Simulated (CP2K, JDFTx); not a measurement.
Fitting the r2SCAN energy curve of ZrC

It takes space group Fm-3m (No. 225, cubic). Conventional cell: a = 4.730 Å, b = 4.730 Å, c = 4.730 Å, α = 90.00°, β = 90.00°, γ = 90.00°. Around Zr (site symmetry m-3m) lie 6 C at 2.36 to 2.37 Å. C (site symmetry m-3m) has 6 Zr at 2.36 to 2.37 Å as nearest neighbours.

The cell was scaled at fixed shape and fractions and run with CP2K, POTENTIAL_UZH Zr GTH-SCAN-q12, C GTH-SCAN-q4; TZVP-MOLOPT-SCAN-GTH basis; r2SCAN, k mesh 10 × 10 × 10 on the cell of 2 atoms, fermi-dirac occupations of 0.1 eV, no spin polarisation, no spin-orbit coupling. Energies are those that the program minimises, any entropy of the smearing included. For a metal such a mesh isn't converged to the digits shown.

```tsv
V (Å³/atom)	energy over the lowest row (meV/atom)
12.4343	33.35
12.6989	13.43
12.9634	2.61
13.2280	0.00
13.4925	4.82
13.7571	?
14.0217	33.83
```

Task: Fit the third-order Birch-Murnaghan form, give V0, B0 and B′, and predict the energy left open.

Result: With y = (V0/V)^(2/3), E = E0 + (9 V0 B0/16) [(y - 1)³ B′ + (y - 1)² (6 - 4y)]. Least squares through the rows shown give V0 = 13.1844 Å³/atom, E0 = -0.09 meV, B0 = 227.2 GPa (1 eV/Å³ = 160.218 GPa) and B′ = 4.13, with a largest miss of 0.01 meV. At V = 13.7571 the form with these constants gives 16.31 meV; the run gave 16.34 meV an atom. Other set-ups at this level, from all their volumes (Å³/atom, GPa): JDFTx, SG15-PBE-1.2 with smoothed tails (made for PBE): V0 13.068, B0 229.2.

The fitted curve reproduces the omitted energy to within a few hundredths of a meV, so the third-order form describes this range well. Because the missing point lies between fitted volumes, this tests interpolation and not the behaviour under strong compression. The large bulk modulus, 227.2 GPa, reflects strong covalent bonding between Zr 4d and C 2p states, reinforced by ionic attraction. In rock-salt carbides of group 4, the electron count largely fills the bonding states and leaves the antibonding ones mostly empty, so a metal can still strongly resist compression. The positive B′ means that this resistance grows as the Zr–C contacts shorten and closed-shell repulsion rises.

The second set-up gives a smaller volume and a slightly higher modulus, a difference that probably stems from the pseudopotentials. Both equilibrium volumes lie somewhat above the measured one for nearly stoichiometric ZrC, while the stiffness is of the expected size. Uniform scaling probes only the response to hydrostatic pressure, so the hardness and shear rigidity of the carbide remain undetermined.

One of the runs behind this, the r2SCAN equation of state (2 atoms in its input), needed 27 min (wall time) on one thread of Intel Xeon 6975P-C (Granite Rapids). The host was shared, so the time is rough.
